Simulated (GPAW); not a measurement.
Runs of GPAW 26.7.0 on GaAs. It takes space group P6_3mc (No. 186, hexagonal). Conventional cell: a = 3.994 Å, b = 3.994 Å, c = 6.586 Å, α = 90.00°, β = 90.00°, γ = 120.00°. As (site symmetry 3m) has 4 Ga at 2.45 to 2.46 Å as nearest neighbours. Ga (site symmetry 3m) has 4 As at 2.45 to 2.46 Å as nearest neighbours. Measurements of this composition are mostly on another form, of space group No. 216.

```csv
task,level,potentials or basis,spin,cell,k mesh,cutoff (eV),maxiter,optimizer,fmax,max steps,ranks,mesh quality,gap on the mesh (eV),pressure (GPa),relaxed volume (Å³/atom),largest force (eV/Å)
relaxation of cell and atoms,revPBE+D3,"the program's PAW data sets (release 1.2.1) made for this functional, pw",off,relaxed,6 × 6 × 3,600,150,BFGS,0.01 eV/Å,100,-,not flagged,0.36,0.0,23.51,-
single point,LDA,"the program's PAW data sets (release 1.2.1) made for this functional, pw","non-collinear, zero start, SOC",as given,3 × 3 × 2,600,150,-,-,-,4,coarse,0.17,-,-,(b)
relaxation of cell and atoms,OLYP+D3(BJ),"PAW data sets generated in the run's folder for this functional, pw",off,relaxed,6 × 6 × 3,600,150,BFGS,0.01 eV/Å,100,-,not flagged,1.08,0.0,21.88,-
band structure,C09-vdW,"GPAW PAW data sets (gpaw-data 1.2.1), pw","SOC, no magnetisation",as given,6 × 6 × 3,600,150,-,-,-,-,not flagged,0.39,-,-,0.03
band structure,LDA,"the program's PAW data sets (release 1.2.1) made for this functional, pw","SOC, no magnetisation",as given,6 × 6 × 3,600,150,-,-,-,-,not flagged,0.19,-1.4,-,(a)
single point,PBE0,"GPAW PAW data sets (gpaw-data 1.2.1), pw",off,as given,3 × 3 × 2,500,60,-,-,-,4,coarse,(d),-,-,(c)
relaxation of cell and atoms,BP86,"PAW data sets generated in the run's folder for this functional, pw",off,relaxed,6 × 6 × 3,600,150,FIRE,0.05 eV/Å,40,-,not flagged,none,-0.3,24.25,-
relaxation of cell and atoms,TPSS+D3(BJ),"GPAW PAW data sets (gpaw-data 1.2.1), pw",off,relaxed,6 × 6 × 3,600,150,LBFGS,0.01 eV/Å,100,-,not flagged,0.75,0.0,22.53,-
```

Alike in all rows: smearing fermi-dirac 0.05 eV.

Question: Fill in the values left out.

Answer: (a) 0.01; (b) 0.07; (c) 0.04; (d) 2.12.

Caveats: some runs use coarse meshes; the real-space grid changes only in steps as the cell moves (some runs); this program's spin-orbit splittings come out too wide for heavy elements (some runs); the PAW data sets were made with another functional, which shifts forces and pressure a little (some runs); an odd mesh through Γ misses points on the zone boundary, where band edges often lie (some runs); spin-orbit coupling was added after a scalar SCF, so levels and gaps hold it while energy, forces, pressure and moments don't (some runs); exact exchange converges slowly with the k mesh, and this mesh is small (some runs); this crystal is a semiconductor, whose small gap the functional closes, so the metal is an error of the method (some runs).

A k mesh can miss the band edges, and rows without SOC leave out spin-orbit coupling on As, Ga.

A gap of «none» marks a metal or a gap under the smearing width.

Runs at the PBE level aren't shown here.

Run times: 8 timed runs behind this (inputs of 4 atoms) took 23 s to 3.5 min of wall time each (median 44 s), on 1 to 4 threads or MPI ranks of various AMD EPYC, Arm Neoverse and Intel Xeon processors. Among them: LDA band structure, 23 s on one thread; OLYP+D3(BJ) cell relaxation, 39 s on one thread; revPBE+D3 cell relaxation, 43 s on one thread; LDA single point with spin-orbit coupling, 45 s on 4 MPI ranks; TPSS+D3(BJ) cell relaxation, 3.2 min on one thread; PBE0 single point, 3.5 min on 4 MPI ranks. The times give a sense of scale, and aren't a controlled comparison. The hosts were shared, so the times are rough.
